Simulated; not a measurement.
**MnIr: the effect of functional**

MnIr:

```
CELL_PARAMETERS angstrom
2.67025 0.00000 0.00000
0.00000 2.67025 0.00000
0.00000 0.00000 3.56863
ATOMIC_POSITIONS crystal
Ir 0.00000 0.00000 0.00000
Mn 0.50000 0.50000 0.50000
```

The cell isn't the ideal one: volume scaled by 0.94.

Alike in all runs:

- Program: an electronic-structure code
- Task: single point
- Potentials or basis: built-in PAW
- k mesh: 10 × 10 × 7
- Occupations: fermi-dirac, width 0.05 eV
- Spin: collinear spin, ferromagnetic start
- Starting moments: [0.6, 4.0] μB

| functional | cutoff | pressure (GPa) | moment (μB) |
| --- | --- | --- | --- |
| LDA | 420 eV (not typed: the program's choice for these potentials) | -14.8 | 1.04 |
| PBEsol | 420 eV (not typed: the program's choice for these potentials) | ? | ? |
| r2SCAN | 500 eV (not typed: the program's choice for these potentials) | 22.3 | 3.08 |

Question: What does the run with functional PBEsol give?

Answer: Pressure -6.9 GPa; moment 1.19 μB.

Caveats: the PAW data sets come from PBE, with cores solved anew for the run's functional, which leaves a small shift of forces and pressure; the moment fell far below its start of 4 μB, so a state of higher moment may lie lower in energy (some runs); the magnetic or orbital state may not be the lowest (some runs); the starting moments weren't kept (some runs).

Runs at the PBE level aren't shown here.

Wall times with 2 atoms in the input: LDA single point, 6.8 s; PBEsol single point, 8.8 s; r2SCAN single point, 18 s. They ran on 2 threads of AMD EPYC (Zen 3). Launch command: `dft run input.yaml --threads 2 --pin off --max-ram 5632MiB --backend cpu --events-out ev --progress --plain --runs-dir out`. Each time covers all that its run computed. The hosts were shared, so the times are rough. The program was a development build.
